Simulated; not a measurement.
Thorium, fcc: convergence with the k-point mesh

Computed with an electronic-structure code, r²SCAN, scalar-relativistic PAW, on the cell held at the measured volume (a = 5.084 Å; spin not included). Errors count from a run at 500 eV on a Γ-centred 18×18×18 mesh with Fermi-Dirac smearing of 0.1 eV, extrapolated to zero width. Fixed here: cutoff 500 eV, Fermi-Dirac width 0.1 eV. The SCF starts from atomic densities corrected by a trained network.

```tsv
k-mesh	E(σ→0) error (meV/atom)	P (GPa)	SCF iterations
2×2×2	-1333.6	-18.56	9
3×3×3	659.0	6.33	6
4×4×4	308.2	3.97	6
5×5×5	8.8	-0.32	6
7×7×7	-9.6	-2.34	6
9×9×9	3.1	-0.90	6
11×11×11	6.7	-1.29	6
15×15×15	2.5	-1.35	6
```

Within 5 meV/atom of the last row: from 9×9×9 on.

Timing: 9 timed runs behind this needed 0.67 to 4.1 s of wall time each (median 0.95 s), on 2 threads of Arm Neoverse V2. The hosts were shared, so the times are rough. The program was a development build.
